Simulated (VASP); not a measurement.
# CaS: density of states

CaS, Fm-3m (no. 225), 2 atoms in the cell. PBE; PAW potentials Ca_sv, S (PBE set).

What the run is for: density of states.

## Input

INCAR.step1:
```
SYSTEM = CaS
GGA = PE
ISMEAR = 0
SIGMA = 0.03
LWAVE = .FALSE.
LCHARG = .TRUE.
NBANDS = 24
PREC = Accurate
LASPH = .TRUE.
LREAL = .FALSE.
ALGO = Normal
EDIFF = 1E-6
NELM = 120
GGA_COMPAT = .FALSE.
ENCUT = 520
EFERMI = MIDGAP
```

INCAR.step2, as INCAR.step1 but for:
```
- ISMEAR = 0
- SIGMA = 0.03
- LCHARG = .TRUE.
+ ISMEAR = -5
+ LCHARG = .FALSE.
+ NEDOS = 4001
+ LORBIT = 11
+ EMIN = -13.0317
+ EMAX = 11.9683
+ ICHARG = 11
```

KPOINTS.step1:
```
k-points
0
Gamma
  7 7 7
```

KPOINTS.step2:
```
Automatic mesh
0
Gamma
  24 24 24
  0 0 0
```

POSCAR:
```
CaS
1.0
    0.0000000000      2.8430000000      2.8430000000
    2.8430000000      0.0000000000      2.8430000000
    2.8430000000      2.8430000000      0.0000000000
Ca S
1 1
Direct
    0.0000000000      0.0000000000      0.0000000000
    0.5000000000      0.5000000000      0.5000000000
```

Commands (each step's output is kept before the next begins):
```
cat potpaw_PBE.64/Ca_sv/POTCAR potpaw_PBE.64/S/POTCAR > POTCAR
cp INCAR.step1 INCAR
cp KPOINTS.step1 KPOINTS
mpirun -np 1 vasp_std > vasp.out
cp INCAR.step2 INCAR
cp KPOINTS.step2 KPOINTS
mpirun -np 1 vasp_std > vasp.out
```

## Result

- Gap on the mesh (eV): 2.346
- Fermi level (eV): 3.935

VASP 6.6.1 took 213 s on 1 core (Intel Xeon Platinum 8259CL @ 2.50GHz (Skylake/Cascade Lake)), a shared host.
